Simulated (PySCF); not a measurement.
# BeTe (F-43m) in PySCF: further runs, part 2 of 2

PySCF 2.14.0. The steps go on from the part before.

### 7 Single point, LDA, 21.25 Å³/atom

The input, run.py:

```python
import json
import numpy as np
from pyscf.pbc import gto, scf, dft, df

cell = gto.Cell()
cell.basis = {'Be': 'DZVP-MOLOPT-SR-GTH-q4', 'Te': 'DZVP-MOLOPT-SR-GTH-q6'}
cell.pseudo = {'Be': 'GTH-PBE-q4', 'Te': 'GTH-PBE-q6'}
cell.fromfile('BeTe.xyz')
cell.ke_cutoff = 400  # hartree
cell.exp_to_discard = 0.02
cell.precision = 1e-08
cell.space_group_symmetry = True
cell.symmorphic = False
cell.max_memory = 5880  # MB
cell.verbose = 4
cell.build()

res = {}
kpts = cell.make_kpts([2, 2, 2], space_group_symmetry=True, time_reversal_symmetry=True)
cell.space_group_symmetry = False  # the mesh holds the operations; no search on the supercells of the integral code
mf = dft.KRKS(cell, kpts, xc='LDA_X,LDA_C_PW')
mf = mf.multigrid_numint()
mf = mf.smearing(sigma=0.00183747, method='fermi')  # hartree
mf.conv_tol = 1e-07
mf.max_cycle = 60

mf.kernel()
res.update(converged=bool(mf.converged), e_tot=mf.e_tot, nelec=cell.nelectron, nao=cell.nao, mesh=list(map(int, cell.mesh)), a=cell.lattice_vectors().tolist(), coords=cell.atom_coords().tolist(),
           mo_energy=[np.real(x).tolist() for x in mf.mo_energy], mo_occ=[np.real(x).tolist() for x in mf.mo_occ])
res.update(e_free=mf.e_free, e_zero=mf.e_zero)
res.update(kpts=kpts.kpts_scaled_ibz.tolist(), weights=kpts.weights_ibz.tolist())
res['parts'] = {k: float(np.real(v)) for k, v in mf.scf_summary.items() if np.isscalar(v)}
json.dump(res, open('results.json', 'w'))
if not mf.converged:
    raise SystemExit('SCF not converged')

print('levels (eV)')
for i, kp in enumerate(res['kpts'][:40]):
    print('k %7.4f %7.4f %7.4f  ' % tuple(kp), ' '.join('%.3f' % (x * 27.211386) for x in res['mo_energy'][i][:10]))

mf = mf.to_khf()  # unfold to the whole mesh
kpts = mf.kpts
# Mulliken populations
dm, s = np.asarray(mf.make_rdm1()), np.asarray(mf.get_ovlp())
sites = cell.aoslice_by_atom()[:, 2:]
tot = np.einsum('kij,kji->i', dm, s).real / len(kpts)
res['mulliken'] = [cell.atom_charge(i) - tot[a0:a1].sum() for i, (a0, a1) in enumerate(sites)]
print('Mulliken charges', np.round(res['mulliken'], 5))
res['done'] = True
json.dump(res, open('results.json', 'w'))
```

The input, BeTe.xyz:

```xyz
2
Lattice="0.0000000000 2.7700000000 2.7700000000 2.7700000000 0.0000000000 2.7700000000 2.7700000000 2.7700000000 0.0000000000" Properties=species:S:1:pos:R:3 pbc="T T T"
Te     4.1550000000      4.1550000000      4.1550000000
Be     0.0000000000      0.0000000000      0.0000000000
```

Command:

```sh
OMP_NUM_THREADS=4 python -u run.py > log
```

It converged, with:

| Item | Value |
| --- | --- |
| Free energy | -615.2103 eV |
| Band gap on the k mesh | 2.29 eV, indirect (least direct gap 3.51 eV) |
| Mulliken charges | Te -0.02; Be +0.02 e |

Caveat: the k mesh is coarse (spacing up to 0.98 Å⁻¹), so the values aren't converged; Mulliken charges move with the basis; the potentials were made for another functional, which shifts forces and pressure; spin-orbit coupling is left out, which moves the levels of the heavy elements; the basis of atomic orbitals isn't converged, which shifts pressures, moduli and gaps.

### 8 Single point, LDA, 21.68 Å³/atom (volume scaled by 1.02)

run.py is that of step 7.

The input, BeTe.xyz:

```xyz
2
Lattice="0.0000000000 2.7883449055 2.7883449055 2.7883449055 0.0000000000 2.7883449055 2.7883449055 2.7883449055 0.0000000000" Properties=species:S:1:pos:R:3 pbc="T T T"
Te     4.1825173582      4.1825173582      4.1825173582
Be     0.0000000000      0.0000000000      0.0000000000
```

Command:

```sh
OMP_NUM_THREADS=4 python -u run.py > log
```

Results (log left out):

| Property | Result |
| --- | --- |
| Free energy | -615.2669 eV |
| Band gap on the k mesh | 2.32 eV, indirect (least direct gap 3.53 eV) |
| Mulliken charges | Te -0.04; Be +0.04 e |

Caveat: the k mesh is coarse (spacing up to 0.98 Å⁻¹), so the values aren't converged; Mulliken charges move with the basis; the potentials were made for another functional, which shifts forces and pressure; spin-orbit coupling is left out, which moves the levels of the heavy elements; the basis of atomic orbitals isn't converged, which shifts pressures, moduli and gaps.

### 9 Single point, LDA, 22.10 Å³/atom (volume scaled by 1.04)

run.py is that of step 8.

The input, BeTe.xyz:

```xyz
2
Lattice="0.0000000000 2.8064515486 2.8064515486 2.8064515486 0.0000000000 2.8064515486 2.8064515486 2.8064515486 0.0000000000" Properties=species:S:1:pos:R:3 pbc="T T T"
Te     4.2096773229      4.2096773229      4.2096773229
Be     0.0000000000      0.0000000000      0.0000000000
```

Potentials or basis: DZVP-MOLOPT-SR/GTH-PBE (potentials made for PBE).

Command:

```sh
OMP_NUM_THREADS=4 python -u run.py > log
```

Results (log left out):

```
Free energy            : -615.3145 eV
Band gap on the k mesh : 2.35 eV, indirect (least direct gap 3.55 eV)
Mulliken charges       : Te -0.05; Be +0.05 e
```

Caveat: the k mesh is coarse (spacing up to 0.97 Å⁻¹), so the values aren't converged; Mulliken charges move with the basis; the potentials were made for another functional, which shifts forces and pressure; spin-orbit coupling is left out, which moves the levels of the heavy elements; the basis of atomic orbitals isn't converged, which shifts pressures, moduli and gaps.

### 10 Single point, LDA, 22.53 Å³/atom (volume scaled by 1.06)

run.py is that of step 9.

The input, BeTe.xyz:

```xyz
2
Lattice="0.0000000000 2.8243275181 2.8243275181 2.8243275181 0.0000000000 2.8243275181 2.8243275181 2.8243275181 0.0000000000" Properties=species:S:1:pos:R:3 pbc="T T T"
Te     4.2364912772      4.2364912772      4.2364912772
Be     0.0000000000      0.0000000000      0.0000000000
```

Command:

```sh
OMP_NUM_THREADS=4 python -u run.py > log
```

It converged, with:

```yaml
Free_energy: -615.3538 eV
Band_gap_on_the_k_mesh: 2.38 eV, indirect (least direct gap 3.56 eV)
Mulliken_charges: Te -0.07; Be +0.07 e
```

Caveat: the k mesh is coarse (spacing up to 0.96 Å⁻¹), so the values aren't converged; Mulliken charges move with the basis; the potentials were made for another functional, which shifts forces and pressure; spin-orbit coupling is left out, which moves the levels of the heavy elements; the basis of atomic orbitals isn't converged, which shifts pressures, moduli and gaps.

### 11 Equation of state, LDA

This step only gathers the single runs of the series.

Results (log left out):

```yaml
Equilibrium_volume: outside the volumes run
```

Energy against volume, from the lowest point:
| volume (Å³/atom) | energy (meV/atom) |
| --- | --- |
| 19.979 | 188.01 |
| 20.404 | 143.56 |
| 20.829 | 104.98 |
| 21.254 | 71.78 |
| 21.679 | 43.48 |
| 22.104 | 19.68 |
| 22.529 | 0.00 |

Caveat: the k mesh is coarse (spacing up to 0.98 Å⁻¹), so the values aren't converged; the minimum lies near or beyond the end of the volumes run; the potentials were made for another functional, which shifts forces and pressure; the basis of atomic orbitals isn't converged, which shifts pressures, moduli and gaps.
